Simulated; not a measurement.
Stress against strain in RbCl

```yaml
crystal:
  lattice:
    - [3.74200, 0.00000, 0.00000]
    - [0.00000, 3.74200, 0.00000]
    - [0.00000, 0.00000, 3.74200]
  atoms:
    - { symbol: Rb, position: [0.00000, 0.00000, 0.00000] }
    - { symbol: Cl, position: [0.50000, 0.50000, 0.50000] }
```

Atoms are numbered in the order listed.

The cell is COD entry 1011313, as deposited and not checked against the literature; nothing was relaxed.

Computed with DFT, LDA, all-electron LAPW, scalar-relativistic.

Sampling and basis: a Γ-centred 7×7×7 k mesh, Fermi–Dirac smearing of 0.02 eV, basis error target 0.25 meV/atom, no spin polarisation.

The strain is applied along the Cartesian axes of the cell as listed (the other components stay zero). Fractional coordinates are held (clamped ions).

σ is the change of stress from the unstrained cell, whose pressure is 1.01 GPa (positive in compression); in σ tension is positive, so slopes are stress–strain coefficients at that pressure.

Only quantities that a quadratic follows smoothly over the whole series are listed; rougher ones are left out.

```
εxx = εyy  σzz (GPa)  σxx (GPa)
  -0.0200      -0.87      -1.69
   0.0000       0.00       0.00
   0.0100       0.35       0.73
   0.0200       0.64       1.40
```

Problem. Fit the series and read off the stiffness at zero strain.

Solution. Least-squares fits y = p0 + p1 x + p2 x² to the rows give σzz (GPa): p1 = 37.8, p2 = -290; σxx (GPa): p1 = 77.2, p2 = -360. So 2 C12 = 38 GPa and C11 + C12 = 77 GPa.

Problem. One run, at εxx = εyy = -0.0100, is withheld. Predict its row.

Solution. The fits give -0.41, -0.81; the run gave -0.40, -0.81.

Cost: 4 timed runs behind this (inputs of 2 atoms) needed 9.6 to 11 s of wall time each, on one thread of Arm Neoverse V1 or Intel Xeon Platinum 8375C (Ice Lake). Launch command: `dft run input.yaml --threads 1 --pin off --max-ram 3072MiB --backend cpu --events-out ev --progress --plain --runs-dir out`. The hosts were shared, and the program was a development build.
